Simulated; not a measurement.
## SiO2 (I-42d), an elastic constant from a strain scan

Computed with DFT LDA, scalar-relativistic, plane waves, PAW. The runs took a 420 eV cutoff, a Γ-centred 8×8×8 mesh and Gaussian smearing (0.05 eV). No spin polarisation. Energies are free energies at this smearing, counted from the undisturbed cell; pressure is positive in compression.

Zero of the scan (relaxed at this level; this form isn't the usual structure):

```
CELL_PARAMETERS angstrom
-2.46250 2.46250 3.64367
2.46250 -2.46250 3.64367
2.46250 2.46250 -3.64367
ATOMIC_POSITIONS crystal
Si 0.00000 0.00000 0.00000
Si 0.75000 0.25000 0.50000
O 0.97428 0.62500 0.84928
O 0.37500 0.22428 0.34928
O 0.77572 0.12500 0.15072
O 0.87500 0.02572 0.65072
```

The cell is strained by ε times the Voigt pattern (1, 0, 0, 0, 0, 0) (xx, yy, zz, yz, xz, xy; engineering shear) with fractional coordinates fixed. The cell holds 6 atoms in V0 = 88.38 Å³. The stress column is τ = (1/V0) dE/dε, got from the stress tensor σ (compression positive) at each point as −det(1 + εP) σ : P(1 + εP)⁻¹, with P the pattern as a tensor.

| ε | ΔE (meV/atom) | τ (GPa) |
| --- | --- | --- |
| -0.0200 | 5.593 | -6.156 |
| -0.0150 | 3.142 | -4.572 |
| -0.0100 | 1.390 | -3.021 |
| -0.0050 | 0.349 | -1.501 |
| 0.0000 | 0.000 | -0.013 |
| 0.0050 | 0.320 | 1.445 |
| 0.0100 | 1.322 | 2.871 |
| 0.0150 | 2.967 | 4.267 |
| 0.0175 | 4.024 | 4.954 |
| 0.0200 | ? | ? |

Task: Which combination of elastic constants does this scan measure, and how large is it?

Result: For small ε, τ = τ0 + Kε with K = pᵀCp, which for this pattern is C11 in the Cartesian frame shown. The parabola through τ at ε = -0.0050, 0 and 0.0050 has slope K = 295 GPa at zero. The energies per cell, E = NΔE, of the same two points give K = 2[E(ε₊)/ε₊ − E(ε₋)/ε₋]/[(ε₊ − ε₋)V0] = 291 GPa, in agreement. These are clamped-ion values.

Task: Predict the withheld row at ε = 0.0200 from the harmonic law, and compare.

Result: ΔE = V0(τ0 ε + Kε²/2)/N = 5.393 meV/atom and τ = 5.88 GPa. The calculation gives 5.242 meV/atom and 5.63 GPa, a miss of 2.8 % of the harmonic energy, so the harmonic law still holds here.

Forces appear on the atoms along this scan, and letting them relax would lower the energy and soften the response.

Timing: 10 of the runs behind this (LDA single point; inputs of 6 atoms) took 7.5 to 11 s of wall time each (median 7.7 s), on 1 to 2 threads of Intel Xeon 6975P-C (Granite Rapids) or Intel Xeon at 2.5 GHz (Skylake/Cascade Lake). Launch command of the longest: `dft run input.yaml --threads 1 --pin off --max-ram 2560MiB --backend cpu --events-out ev --progress --plain --runs-dir out`. The hosts were shared, and the program was a development build.
